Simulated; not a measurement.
Point defect: Bi on a Si site in Si

These are results of DFT PBE, scalar-relativistic, plane waves, PAW, not measurements. Run with 420 eV cutoff, 1×1×1 k-mesh, Gaussian smearing of 0.01 eV, collinear spin in charge 0 alone.

Host crystal, relaxed:

```yaml
crystal:
  lattice:
    - [0.00000, 2.73505, 2.73505]
    - [2.73505, 0.00000, 2.73505]
    - [2.73505, 2.73505, 0.00000]
  atoms:
    - { symbol: Si, position: [0.75000, 0.75000, 0.75000] }
    - { symbol: Si, position: [0.50000, 0.50000, 0.50000] }
```

Supercell of 32 atoms, rows in host cell vectors: -1 -1 3; 3 -1 -1; -1 3 -1. Atoms relax at the host's cell from a start displaced at random by 0.06 Å near the defect, so other minima may exist. The cell is small, so energies carry finite-size errors of tenths of an eV. The zone centre alone is far too coarse a mesh for this cell, so the numbers show that error and aren't the defect's converged properties. The host's Kohn–Sham gap is 0.61 eV.

Spin-orbit coupling is left out, which matters for the bands and energies of heavy elements.

Defect: Bi on a Si site, charge 0.

Command:

```bash
dft run input.yaml --threads 4 --pin off --max-ram 8192MiB --backend cpu --events-out ev --progress --plain --runs-dir out
```

The input:

```yaml
crystal:
  lattice:
    - [5.4700937543, 5.4700937543, -5.4700937543]
    - [-5.4700937543, 5.4700937543, 5.4700937543]
    - [5.4700937543, -5.4700937543, 5.4700937543]
  atoms:
    - { symbol: Bi, position: [0.4993461939, 0.7506975433, 1.0133725998], spin: 0.2 }
    - { symbol: Si, position: [0.25, 0.75, 0.25] }
    - { symbol: Si, position: [0.0, 0.75, 0.5] }
    - { symbol: Si, position: [0.5, 1.0, 0.75] }
    - { symbol: Si, position: [0.75, 0.75, 0.75] }
    - { symbol: Si, position: [0.25, 1.0, 1.0] }
    - { symbol: Si, position: [0.0, 0.0, 0.25] }
    - { symbol: Si, position: [0.5, 0.25, 0.5] }
    - { symbol: Si, position: [0.75, 0.0, 0.5] }
    - { symbol: Si, position: [0.25, 0.25, 0.75] }
    - { symbol: Si, position: [0.0, 0.25, 0.0] }
    - { symbol: Si, position: [0.5, 0.5, 0.25] }
    - { symbol: Si, position: [0.75, 0.25, 0.25] }
    - { symbol: Si, position: [0.25, 0.5, 0.5] }
    - { symbol: Si, position: [0.0, 0.5, 0.75] }
    - { symbol: Si, position: [0.75, 0.5, 0.0] }
    - { symbol: Si, position: [0.2488568383, 0.4975924377, 0.7539236548], spin: 0.2 }
    - { symbol: Si, position: [0.0, 0.5, 0.0] }
    - { symbol: Si, position: [0.75, 0.5, 0.25] }
    - { symbol: Si, position: [0.25, 0.75, 0.5] }
    - { symbol: Si, position: [0.5, 0.5, 0.5] }
    - { symbol: Si, position: [0.0, 0.75, 0.75] }
    - { symbol: Si, position: [0.7448030536, 0.7457135369, -0.0177444325], spin: 0.2 }
    - { symbol: Si, position: [0.25, 0.0, 0.25] }
    - { symbol: Si, position: [0.5124714305, 0.7493124473, 0.268341238], spin: 0.2 }
    - { symbol: Si, position: [0.0, 0.0, 0.5] }
    - { symbol: Si, position: [0.75, 0.0, 0.75] }
    - { symbol: Si, position: [0.25, 0.25, 0.0] }
    - { symbol: Si, position: [0.4993687461, -0.0050851572, -0.0043976658], spin: 0.2 }
    - { symbol: Si, position: [0.0, 0.25, 0.25] }
    - { symbol: Si, position: [0.75, 0.25, 0.5] }
    - { symbol: Si, position: [0.5, 0.25, 0.75] }
  host:
    lattice:
      - [0.0, 2.7350468771, 2.7350468771]
      - [2.7350468771, 0.0, 2.7350468771]
      - [2.7350468771, 2.7350468771, 0.0]
    atoms:
      - { symbol: Si, position: [0.75, 0.75, 0.75] }
      - { symbol: Si, position: [0.5, 0.5, 0.5] }
basis:
  ecutwfc: 420
  xc_grid: 2
kpoints:
  mp_grid: { grid: [1, 1, 1], shift: [0.0, 0.0, 0.0] }
hamiltonian:
  xc: pbe
scf:
  occupations: { method: gaussian, width: 0.01 }
output:
  forces: true
  stress: false
  eigenvalues: true
  populations: true
  charged_corrections:
    defect_position: [0.5, 0.75, 1.0]
    epsilon: [[12.9823, 0.0, 0.0], [0.0, 12.9823, 0.0], [0.0, 0.0, 12.9823]]
magnetization:
  spin_polarized: true
relax:
  adjacent_minimum: "off"
  f_tol: 0.025
  max_steps: 45
```

From the output:

```
Warning: RAYON_NUM_THREADS=4 ignored (pool sized by the plan → 4); use --threads N
Crystal: 32 atoms, lattice volume = 654.703 Å³
Basis set: ecut = 420 eV, 12839 PW (Γ), exchange–correlation on 128×128×128 points (8 copies of the dense FFT grid, shifted against one another)
Bands: 102, of which v1, the nominal top of the filled ones, is band 70 counted from 1 (69 counted from 0)
Symmetry: 1 space group operations
Space group: P1 (ITA 1), of the structure as read, at distance tolerance 8.7e-5 Å
k-points: 1
relax step   1: F+E_penalty+E_count = -32098.53871032 eV  Δ(F+E_penalty+E_count) = +0.000e0 eV  max|allowed force component| = 3.093e0 eV/Å  Δτ_max = 0.0000 Å
relax step   2: F+E_penalty+E_count = -32100.39239250 eV  Δ(F+E_penalty+E_count) = -1.854e0 eV  max|allowed force component| = 1.158e0 eV/Å  Δτ_max = 0.1991 Å
relax step   3: F+E_penalty+E_count = -32100.67436797 eV  Δ(F+E_penalty+E_count) = -2.820e-1 eV  max|allowed force component| = 1.417e-1 eV/Å  Δτ_max = 0.2000 Å
relax step   4: F+E_penalty+E_count = -32100.68242080 eV  Δ(F+E_penalty+E_count) = -8.053e-3 eV  max|allowed force component| = 2.919e-1 eV/Å  Δτ_max = 0.2000 Å
relax step   5: F+E_penalty+E_count = -32100.75016304 eV  Δ(F+E_penalty+E_count) = -6.774e-2 eV  max|allowed force component| = 2.415e-1 eV/Å  Δτ_max = 0.0627 Å
relax step   6: F+E_penalty+E_count = -32100.80794649 eV  Δ(F+E_penalty+E_count) = -5.778e-2 eV  max|allowed force component| = 2.998e-1 eV/Å  Δτ_max = 0.2000 Å
relax step   7: F+E_penalty+E_count = -32100.87326673 eV  Δ(F+E_penalty+E_count) = -6.532e-2 eV  max|allowed force component| = 1.575e-1 eV/Å  Δτ_max = 0.1959 Å
relax step   8: F+E_penalty+E_count = -32100.90660990 eV  Δ(F+E_penalty+E_count) = -3.334e-2 eV  max|allowed force component| = 9.715e-2 eV/Å  Δτ_max = 0.1752 Å
relax step   9: F+E_penalty+E_count = -32100.91260999 eV  Δ(F+E_penalty+E_count) = -6.000e-3 eV  max|allowed force component| = 6.307e-2 eV/Å  Δτ_max = 0.0449 Å
relax step  10: F+E_penalty+E_count = -32100.91431390 eV  Δ(F+E_penalty+E_count) = -1.704e-3 eV  max|allowed force component| = 2.907e-2 eV/Å  Δτ_max = 0.0404 Å
relax step  11: F+E_penalty+E_count = -32100.91560891 eV  Δ(F+E_penalty+E_count) = -1.295e-3 eV  max|allowed force component| = 1.545e-2 eV/Å  Δτ_max = 0.0102 Å
SCF converged after 6 iterations
Free energy (F): -32100.915609 eV
E sigma→0 (E₀):  -32100.915609 eV
Fermi energy:    6.596840 eV
```

The relaxation gained 2.38 eV in 11 steps. The run took 2.5 min on 4 threads of Intel(R) Xeon(R) Processor @ 2.10GHz (Emerald Rapids), on a shared host, peak memory 0.86 GiB.